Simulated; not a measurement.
BiO:

```xyz
2
Lattice="1.9999 1.1546 3.1223 -1.9999 1.1546 3.1223 0.0000 -2.3093 3.1223" Properties=species:S:1:pos:R:3 pbc="T T T"
Bi    0.0000    0.0000    0.0681
O     0.0000    0.0000    2.5078
```

The cell comes from a database or a generator and needn't be the stable form of this composition.

```yaml
Program: an electronic-structure code
Task: relaxation of cell and atoms
Functional: HSE06
Potentials_or_basis: built-in PAW
Cutoff: "420 eV (not typed: the program's choice for these potentials)"
k_mesh: 4 × 4 × 4
Occupations: fermi-dirac, width 0.05 eV
Spin: no spin polarisation
```

At the start: volume 21.63 Å³/atom.

Q: How do energy, volume and symmetry change on relaxing?

A: It ends after 9 steps and the volume is 21.02 Å³/atom (-2.8 %); space group R3m (No. 160, to 0.05 Å).

The path:
| step | energy change (eV) | largest force (eV/Å) | volume (Å³) |
| --- | --- | --- | --- |
| 1 | 0.0000 | 0.0598 | 43.26 |
| 2 | -0.0063 | 0.0223 | 40.88 |
| 3 | -0.0137 | 0.0323 | 42.04 |
| 4 | -0.0142 | 0.0141 | 42.03 |
| 5 | -0.0143 | 0.0013 | 42.05 |
| 6 | -0.0130 | 0.0016 | 42.05 |
| 7 | -0.0131 | 0.0030 | 42.03 |
| 8 | -0.0131 | 0.0029 | 42.03 |
| 9 | -0.0130 | 0.0029 | 42.03 |

Final structure:
```
CELL_PARAMETERS angstrom
1.96262 1.13312 3.14993
-1.96262 1.13312 3.14993
0.00000 -2.26624 3.14993
ATOMIC_POSITIONS crystal
Bi 0.01120 0.01120 0.01120
O 0.26380 0.26380 0.26380
```

Caveat: the k mesh is coarse (spacing up to 0.48 Å⁻¹), so the values aren't converged, least of all with exact exchange; the plane-wave basis is chosen anew once the cell has moved, so the energies of steps on either side of that aren't comparable; an odd number of electrons without spin polarisation forces a metal; a magnetic or distorted state may lie lower; the PAW data sets come from PBE, with cores solved anew for the run's functional, which leaves a small shift of forces and pressure.

The HSE06 cell relaxation behind this (2 atoms in its input) needed 86 s (wall time) on one NVIDIA H100 GPU, with 2 threads of AMD EPYC 7R13 (Zen 3). The host was shared, and the program was a development build.
